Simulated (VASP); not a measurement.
**LaAl under changes of volume**

One of the cells (27.026 Å³/atom); the others are scaled copies at fixed shape and fractional positions:

```
La Al
1.0
     4.76708   -3.92312    0.00000
     4.76708    3.92312    0.00000
     0.00000    0.00000    5.78031
La Al
4 4
Direct
  0.15833 0.48690 0.25000
  0.84167 0.51310 0.75000
  0.51310 0.84167 0.25000
  0.48690 0.15833 0.75000
  0.00000 0.00000 0.00000
  0.00000 0.00000 0.50000
  0.69832 0.30168 0.25000
  0.30168 0.69832 0.75000
```

The cell comes from a database or a generator and needn't be the stable form of this composition.

```yaml
Program: VASP 6.6.1
Functional: PBE
Potentials_or_basis: VASP PAW PBE potentials, release 64 (La, Al)
Cutoff: 520 eV
k_mesh: 5 × 5 × 5
Occupations: fermi-dirac, width 0.05 eV
Spin: no spin polarisation
```

| volume (Å³/atom) | energy over the lowest point (meV/atom) | pressure (GPa) | largest force (eV/Å) |
| --- | --- | --- | --- |
| 24.906 | ? | ? | ? |
| 25.436 | 6.93 | 2.5 | 0.164 |
| 25.966 | 0.80 | 1.2 | 0.134 |
| 27.026 | 0.00 | -0.9 | 0.084 |
| 27.556 | 4.66 | -1.9 | 0.062 |
| 28.085 | 12.28 | -2.7 | 0.046 |

Problem. What does the run at 24.906 Å³/atom give?

Solution. Energy over the lowest point 17.38 meV/atom; pressure 3.9 GPa; largest force 0.197 eV/Å.

Worked out: A Birch-Murnaghan fit of order 3 (a polynomial in V^(-2/3)) to the other rows has its minimum at 26.55 Å³/atom with B0 = V·E''(V) = 54 GPa and B' = 3.7 at fixed shape and positions, which overstates the stiffness. It gives 17.39 meV/atom at 24.906 Å³/atom, against the run's 17.38, and -dE/dV = 3.9 GPa, against 3.9.

Energies are extrapolated to zero smearing.

Cost: 6 timed runs behind this (PBE equation of state; inputs of 8 atoms) needed 4.4 to 5.7 min of wall time each (median 5.1 min), on one MPI rank of AMD EPYC 7R13 (Zen 3). Launch command: `mpirun -np 1 vasp_std > vasp.out`. The hosts were shared with other jobs.
